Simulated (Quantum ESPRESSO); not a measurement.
# MgSe (P1) in Quantum ESPRESSO: convergence with wavefunction cutoff

Aim: find how far wavefunction cutoff must go before the results for MgSe settle, at PBE. This setting moves, with any that are tied to it; all else stays.

Program: Quantum ESPRESSO 7.5. These are calculated values, not measurements. Logs are shortened: lines on timing, memory, paths and dates and some standing lists are left out, and cuts for length are marked.

## 1. The cell of the first run

The typed cell holds 2 atoms: a = 4.199 Å, b = 4.199 Å, c = 4.199 Å, α = 60.00°, β = 60.00°, γ = 60.00°.

The cell comes from a database or a generator and needn't be the stable form of this composition.

The cell isn't the ideal one: atoms moved at random, drawn with an rms of 0.1 Å.

## 2. With wavefunction cutoff 28 Ry

pw.in

```
&CONTROL
  calculation = 'scf'
  prefix = 'pwscf'
  outdir = './tmp'
  pseudo_dir = './pseudo'
  tprnfor = .true.
  tstress = .true.
  disk_io = 'nowf'
/
&SYSTEM
  ibrav = 0
  nat = 2
  ntyp = 2
  ecutwfc = 28
  nbnd = 14
  occupations = 'smearing'
  smearing = 'fd'
  degauss = 0.00734986
/
&ELECTRONS
  conv_thr = 4d-10
  electron_maxstep = 120
  mixing_beta = 0.5
/
ATOMIC_SPECIES
Se    78.9710 Se_ONCV_PBE-1.2.upf
Mg    24.3050 Mg_ONCV_PBE-1.2.upf
CELL_PARAMETERS angstrom
   0.0000000000    2.9689276942    2.9689276942
   2.9689276942    0.0000000000    2.9689276942
   2.9689276942    2.9689276942    0.0000000000
ATOMIC_POSITIONS crystal
Se     0.7640400000    0.7256430000    0.7581020000
Mg     0.0099630000   -0.0140250000   -0.0074410000
K_POINTS automatic
7 7 7 0 0 0
```

Potentials or basis: SG15 PBE 1.2.

On the command line:

```sh
$ OMP_NUM_THREADS=1 pw.x -in pw.in > pw.out
```

Run time: 32 s. Hardware: 1 thread of Arm Neoverse V2, shared host; peak memory 0.06 GiB.

Results:

* Free energy: -1734.6065 eV
* Pressure: -55.2 GPa
* Largest force: 0.318 eV/Å
* Band gap on the k mesh: 2.50 eV, direct

## 3. With wavefunction cutoff 35 Ry

pw.in: that of step 2 with these lines changed.

```diff
@@ -13,3 +13,3 @@
   ntyp = 2
-  ecutwfc = 28
+  ecutwfc = 35
   nbnd = 14
```

Potentials or basis: SG15 PBE 1.2.

On the command line:

```sh
$ OMP_NUM_THREADS=1 pw.x -in pw.in > pw.out
```

Wall time 35 s (1 thread of Arm Neoverse V2, shared host); peak memory 0.07 GiB.

What came out:

```
Free energy            : -1737.6694 eV
Pressure               : -7.4 GPa
Largest force          : 0.317 eV/Å
Band gap on the k mesh : 2.54 eV, direct
```

## 4. With wavefunction cutoff 42 Ry

pw.in: that of step 3 with these lines changed.

```diff
@@ -13,3 +13,3 @@
   ntyp = 2
-  ecutwfc = 35
+  ecutwfc = 42
   nbnd = 14
```

On the command line:

```sh
$ OMP_NUM_THREADS=1 pw.x -in pw.in > pw.out
```

Run time: 56 s. Hardware: 1 thread of Arm Neoverse V2, shared host; peak memory 0.09 GiB.

What came out:

| Quantity | Value |
| --- | --- |
| Free energy | -1738.0097 eV |
| Pressure | 0.7 GPa |
| Largest force | 0.317 eV/Å |
| Band gap on the k mesh | 2.55 eV, direct |

## 5. With wavefunction cutoff 49 Ry

pw.in: that of step 4 with these lines changed.

```diff
@@ -13,3 +13,3 @@
   ntyp = 2
-  ecutwfc = 42
+  ecutwfc = 49
   nbnd = 14
```

On the command line:

```sh
$ OMP_NUM_THREADS=1 pw.x -in pw.in > pw.out
```

It took 60 s on 1 thread of Arm Neoverse V2, shared host; peak memory 0.11 GiB.

Results:

- Free energy: -1738.0314 eV
- Pressure: 1.5 GPa
- Largest force: 0.317 eV/Å
- Band gap on the k mesh: 2.55 eV, direct

## 6. With wavefunction cutoff 56 Ry

pw.in: that of step 5 with these lines changed.

```diff
@@ -13,3 +13,3 @@
   ntyp = 2
-  ecutwfc = 49
+  ecutwfc = 56
   nbnd = 14
```

Potentials or basis: SG15 PBE 1.2.

On the command line:

```sh
$ OMP_NUM_THREADS=1 pw.x -in pw.in > pw.out
```

Wall time 77 s (1 thread of Arm Neoverse V2, shared host); peak memory 0.13 GiB.

The run converged. Its results:

| Quantity | Value |
| --- | --- |
| Free energy | -1738.0326 eV |
| Pressure | 1.5 GPa |
| Largest force | 0.316 eV/Å |
| Band gap on the k mesh | 2.55 eV, direct |

## 7. With wavefunction cutoff 63 Ry

pw.in: that of step 6 with these lines changed.

```diff
@@ -13,3 +13,3 @@
   ntyp = 2
-  ecutwfc = 56
+  ecutwfc = 63
   nbnd = 14
```

On the command line:

```sh
$ OMP_NUM_THREADS=1 pw.x -in pw.in > pw.out
```

Wall time 1.9 min (1 thread of Arm Neoverse V2, shared host); peak memory 0.16 GiB.

Results (log left out):

```
Free energy            : -1738.0382 eV
Pressure               : 1.4 GPa
Largest force          : 0.316 eV/Å
Band gap on the k mesh : 2.55 eV, direct
```

## 8. With wavefunction cutoff 70 Ry

pw.in: that of step 7 with these lines changed.

```diff
@@ -13,3 +13,3 @@
   ntyp = 2
-  ecutwfc = 63
+  ecutwfc = 70
   nbnd = 14
```

On the command line:

```sh
$ OMP_NUM_THREADS=1 pw.x -in pw.in > pw.out
```

Run time: 2.1 min. Hardware: 1 thread of Arm Neoverse V2, shared host; peak memory 0.18 GiB.

Results (log left out):

- Free energy: -1738.0456 eV
- Pressure: 1.4 GPa
- Largest force: 0.316 eV/Å
- Band gap on the k mesh: 2.55 eV, direct

## 9. With wavefunction cutoff 84 Ry

pw.in: that of step 8 with these lines changed.

```diff
@@ -13,3 +13,3 @@
   ntyp = 2
-  ecutwfc = 70
+  ecutwfc = 84
   nbnd = 14
```

Potentials or basis: SG15 PBE 1.2.

On the command line:

```sh
$ OMP_NUM_THREADS=1 pw.x -in pw.in > pw.out
```

Run time: 2.3 min. Hardware: 1 thread of Arm Neoverse V2, shared host; peak memory 0.22 GiB.

Results (log left out):

| Item | Value |
| --- | --- |
| Free energy | -1738.0560 eV |
| Pressure | 1.5 GPa |
| Largest force | 0.316 eV/Å |
| Band gap on the k mesh | 2.55 eV, direct |

## 10. With wavefunction cutoff 105 Ry

pw.in: that of step 9 with these lines changed.

```diff
@@ -13,3 +13,3 @@
   ntyp = 2
-  ecutwfc = 84
+  ecutwfc = 105
   nbnd = 14
```

Potentials or basis: SG15 PBE 1.2.

On the command line:

```sh
$ OMP_NUM_THREADS=1 pw.x -in pw.in > pw.out
```

pw.out:

```text
This program is part of the open-source Quantum ESPRESSO suite
     for quantum simulation of materials; please cite
[... 6 lines left out ...]
     --------------------
     sticks:   dense  smooth     PW     G-vecs:    dense   smooth      PW
     Sum        1813    1813    511                51445    51445    7799

     Using Slab Decomposition

     bravais-lattice index     =            0
     lattice parameter (alat)  =       7.9344  a.u.
     unit-cell volume          =     353.2039 (a.u.)^3
     number of atoms/cell      =            2
     number of atomic types    =            2
     number of electrons       =        16.00
     number of Kohn-Sham states=           14
     kinetic-energy cutoff     =     105.0000  Ry
     charge density cutoff     =     420.0000  Ry
     scf convergence threshold =      4.0E-10
     mixing beta               =       0.5000
     number of iterations used =            8  plain     mixing
     Exchange-correlation= PBE
                           (   1   4   3   4   0   0   0)

     celldm(1)=   7.934389  celldm(2)=   0.000000  celldm(3)=   0.000000
     celldm(4)=   0.000000  celldm(5)=   0.000000  celldm(6)=   0.000000

     crystal axes: (cart. coord. in units of alat)
               a(1) = (   0.000000   0.707107   0.707107 )
               a(2) = (   0.707107   0.000000   0.707107 )
               a(3) = (   0.707107   0.707107   0.000000 )

     reciprocal axes: (cart. coord. in units 2 pi/alat)
               b(1) = ( -0.707107  0.707107  0.707107 )
               b(2) = (  0.707107 -0.707107  0.707107 )
               b(3) = (  0.707107  0.707107 -0.707107 )

     PseudoPot. # 1 for Se read from file:
     Se_ONCV_PBE-1.2.upf
     Pseudo is Norm-conserving, Zval =  6.0
     Generated using ONCVPSP code by D. R. Hamann
     Using radial grid of  602 points,  6 beta functions with:
                l(1) =   0
                l(2) =   0
                l(3) =   1
                l(4) =   1
                l(5) =   2
                l(6) =   2

     PseudoPot. # 2 for Mg read from file:
     Mg_ONCV_PBE-1.2.upf
     Pseudo is Norm-conserving, Zval = 10.0
     Generated using ONCVPSP code by D. R. Hamann
     Using radial grid of  602 points,  4 beta functions with:
                l(1) =   0
                l(2) =   0
                l(3) =   1
                l(4) =   1

     atomic species   valence    mass     pseudopotential
     Se                6.00    78.97100     Se( 1.00)
     Mg               10.00    24.30500     Mg( 1.00)

     No symmetry found

   Cartesian axes

     site n.     atom                  positions (alat units)
         1        Se     tau(   1) = (   1.0491662   1.0763169   1.0533650  )
         2        Mg     tau(   2) = (  -0.0151788   0.0017833  -0.0028723  )

     number of k points=   172  Fermi-Dirac smearing, width (Ry)=  0.0073

     Number of k-points >= 100: set verbosity='high' to print them.

     Dense  grid:    51445 G-vectors     FFT dimensions: (  54,  54,  54)

     Initial potential from superposition of free atoms

     starting charge      15.9167, renormalised to      16.0000
     Starting wfcs are random

     Self-consistent Calculation

     iteration #  1     ecut=   105.00 Ry     beta= 0.50
     Davidson diagonalization with overlap
     ethr =  1.00E-02,  avg # of iterations =  8.2

     Threshold (ethr) on eigenvalues was too large:
     Diagonalizing with lowered threshold

     Davidson diagonalization with overlap
     ethr =  6.15E-04,  avg # of iterations =  1.6

     total energy              =    -127.72759605 Ry
     estimated scf accuracy    <       0.09625286 Ry

     iteration #  2     ecut=   105.00 Ry     beta= 0.50
     Davidson diagonalization with overlap
     ethr =  6.02E-04,  avg # of iterations =  2.0

     total energy              =    -127.74467755 Ry
     estimated scf accuracy    <       0.00440341 Ry

     iteration #  3     ecut=   105.00 Ry     beta= 0.50
     Davidson diagonalization with overlap
     ethr =  2.75E-05,  avg # of iterations =  3.7

     total energy              =    -127.74498394 Ry
     estimated scf accuracy    <       0.00105821 Ry

     iteration #  4     ecut=   105.00 Ry     beta= 0.50
     Davidson diagonalization with overlap
     ethr =  6.61E-06,  avg # of iterations =  1.9

     total energy              =    -127.74503322 Ry
     estimated scf accuracy    <       0.00000894 Ry

     iteration #  5     ecut=   105.00 Ry     beta= 0.50
     Davidson diagonalization with overlap
     ethr =  5.59E-08,  avg # of iterations =  2.2

     total energy              =    -127.74503639 Ry
     estimated scf accuracy    <       0.00000101 Ry

     iteration #  6     ecut=   105.00 Ry     beta= 0.50
     Davidson diagonalization with overlap
     ethr =  6.28E-09,  avg # of iterations =  2.0

     total energy              =    -127.74503666 Ry
     estimated scf accuracy    <       0.00000008 Ry

     iteration #  7     ecut=   105.00 Ry     beta= 0.50
     Davidson diagonalization with overlap
     ethr =  4.86E-10,  avg # of iterations =  2.0

     total energy              =    -127.74503668 Ry
     estimated scf accuracy    <          1.6E-09 Ry

     iteration #  8     ecut=   105.00 Ry     beta= 0.50
     Davidson diagonalization with overlap
     ethr =  9.96E-12,  avg # of iterations =  2.0

     End of self-consistent calculation

     Number of k-points >= 100: set verbosity='high' to print the bands.

     the Fermi energy is     4.8278 ev

!    total energy              =    -127.74503668 Ry
     estimated scf accuracy    <          3.7E-11 Ry
     smearing contrib. (-TS)   =      -0.00000001 Ry
     internal energy E=F+TS    =    -127.74503666 Ry

     The total energy is F=E-TS. E is the sum of the following terms:
     one-electron contribution =     -87.11104608 Ry
     hartree contribution      =      41.61651537 Ry
     xc contribution           =     -18.11466641 Ry
     ewald contribution        =     -64.13583954 Ry

     convergence has been achieved in   8 iterations

     Forces acting on atoms (cartesian axes, Ry/au):

     atom    1 type  1   force =    -0.00244362   -0.01160692    0.00319527
     atom    2 type  2   force =     0.00244362    0.01160692   -0.00319527

     Total force =     0.017372     Total SCF correction =     0.000004

     Computing stress (Cartesian axis) and pressure

          total   stress  (Ry/bohr**3)                   (kbar)     P=       15.40
   0.00010677  -0.00002113   0.00007363           15.71       -3.11       10.83
  -0.00002113   0.00010081   0.00001662           -3.11       14.83        2.44
   0.00007363   0.00001662   0.00010657           10.83        2.44       15.68

=------------------------------------------------------------------------------=
   JOB DONE.
=------------------------------------------------------------------------------=
```

Run time: 4.1 min. Hardware: 1 thread of Arm Neoverse V2, shared host; peak memory 0.31 GiB.

What came out:

```yaml
Free_energy: -1738.0598 eV
Pressure: 1.5 GPa
Largest_force: 0.316 eV/Å
Band_gap_on_the_k_mesh: 2.55 eV, direct
```

## 11. Result

| wavefunction cutoff | energy less the tightest run, at zero smearing (meV/atom) | pressure (GPa) | largest force (eV/Å) | gap on the mesh (eV) | SCF cycles | CPU time (s) | peak memory (GiB) |
| --- | --- | --- | --- | --- | --- | --- | --- |
| 28 Ry | 1726.64 | -55.17 | 0.318 | 2.500 | 9 | 32 | 0.06 |
| 35 Ry | 195.19 | -7.45 | 0.317 | 2.544 | 8 | 35 | 0.07 |
| 42 Ry | 25.02 | 0.68 | 0.317 | 2.551 | 8 | 56 | 0.09 |
| 49 Ry | 14.18 | 1.54 | 0.317 | 2.552 | 8 | 60 | 0.11 |
| 56 Ry | 13.57 | 1.50 | 0.316 | 2.552 | 8 | 77 | 0.13 |
| 63 Ry | 10.78 | 1.42 | 0.316 | 2.552 | 8 | 120 | 0.16 |
| 70 Ry | 7.06 | 1.40 | 0.316 | 2.552 | 8 | 120 | 0.18 |
| 84 Ry | 1.89 | 1.47 | 0.316 | 2.551 | 8 | 140 | 0.22 |
| 105 Ry | 0.00 | 1.54 | 0.316 | 2.551 | 8 | 250 | 0.31 |

Against the tightest run, the pressure stays within 0.1 GPa from 84 Ry on; the largest force stays within 0.005 eV/Å from 28 Ry on; the gap on the mesh stays within 0.01 eV from 35 Ry on. Not settled before the last step: the energy (to 1 meV/atom). The tightest run that finished is the yardstick and may itself not be fully converged.
